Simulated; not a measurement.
# Charge transition levels of the Ni on the Ba site in BaF$_{2}$, term by term

Method: DFT PBE, scalar-relativistic, plane waves, PAW. (420 eV cutoff, 2×2×2 k-mesh, shifted by half a step, Gaussian smearing of 0.01 eV, collinear spin)

Host crystal, relaxed:

```xyz
3
Lattice="0.0000 3.1224 3.1224 3.1224 0.0000 3.1224 3.1224 3.1224 0.0000" Properties=species:S:1:pos:R:3 pbc="T T T"
Ba    0.0000    0.0000    0.0000
F     1.5612    1.5612    1.5612
F     4.6836    4.6836    4.6836
```

The Ni on the Ba site was set at (0.000, 0.000, 0.000) of the host cell, in a supercell of 48 sites (974 Å³), relaxed at fixed cell in each charge q. The host's Kohn–Sham gap is 6.73 eV and its static dielectric constant 9.1 (mean). For each charge: the supercell's free energy over the neutral one with q electrons exchanged at the valence band top, F(q) − F(0) + qE_v; the image-charge term; and the term that aligns the potential far from the defect with the host's.

Spin-orbit coupling is left out, which matters for the bands and energies of heavy elements.

```json
{"q": "+1", "F(q) − F(0) + qE_v (eV)": "-1.604", "image charge (eV)": "0.231", "alignment (eV)": "-0.476"}
{"q": "0", "F(q) − F(0) + qE_v (eV)": "0.000", "image charge (eV)": "0.000", "alignment (eV)": "0.000"}
{"q": "-1", "F(q) − F(0) + qE_v (eV)": "3.154", "image charge (eV)": "0.231", "alignment (eV)": "0.320"}
```

Q: Add the terms and find the levels between neighbouring charges, ε(q/q′) = [A(q′) − A(q)]/(q − q′), with and without the two corrections.

A: A(q): -1.849 eV for +1, 0.000 eV for 0, 3.705 eV for -1.
```csv
level,corrected (eV over E_v),uncorrected (eV)
(+1/0),1.85,1.60
(0/-1),3.70,3.15
```

As a check, a point charge in a simple cubic cell of this volume has q²αe²/(2εL) = 0.227 q² eV (e² = 14.40 eV Å, α = 2.837, L = 9.91 Å); the shape of the real cell can change it somewhat. The term grows as q², so it pushes donor levels down and acceptor levels up. The program doubts the alignment for q = +1, -1, so levels beside it are uncertain by about that term.

Q: Which of these charges is lowest with the Fermi level at the valence band top, at mid-gap and at the conduction band bottom?

A: The line A(q) + qE_F that lies lowest gives the charge: +1 at E_F = 0.00 eV, 0 at E_F = 3.37 eV, -1 at E_F = 6.73 eV. In charge 0, -1 the cell has partly filled levels, from a carrier spread over the host's bands, a defect level that the small cell broadens into a band, or a degenerate defect level that the symmetric start can't split, so the levels beside it are doubtful. Charges beyond those computed could lie lower near the band edges.

Q: The neutral defect forms at 9.55 eV with atoms taken from and returned to the elements. What are the formation energies at those three Fermi levels, and what share of sites would hold the defect at 1200 K with E_F at mid-gap, if the host still stood at that temperature?

A: E_f = E_f(0) + A(q) + qE_F = 7.70, 9.55, 6.52 eV. In the dilute limit the share is exp(−E_f/k_BT) = exp(−9.551/0.1034) = 7.7×10⁻⁴¹, leaving out degeneracy and vibrational entropy. Both elements stand at their elemental potentials, a limit that the host or competing compounds often put out of reach. The small cell and the narrow Kohn–Sham gap leave errors of tenths of an eV or more, which change the share by orders of magnitude.

Time and hardware: 7 of the runs behind this took 3.5 s to 4.7 min of wall time each (median 17 s), on 1 to 4 threads of Intel Xeon Platinum 8488C (Sapphire Rapids), where recorded. For example: PBE single point, 5.7 s on 4 threads; PBE relaxation (3 runs), 3.9 to 4.7 min each on 4 threads. Launch command of the longest: `dft run input.yaml --threads 4 --pin off --max-ram 6144MiB --backend cpu --events-out ev --progress --plain --runs-dir out`. Each time covers all that its run computed. Some machines were shared with other jobs. The program was a development build.
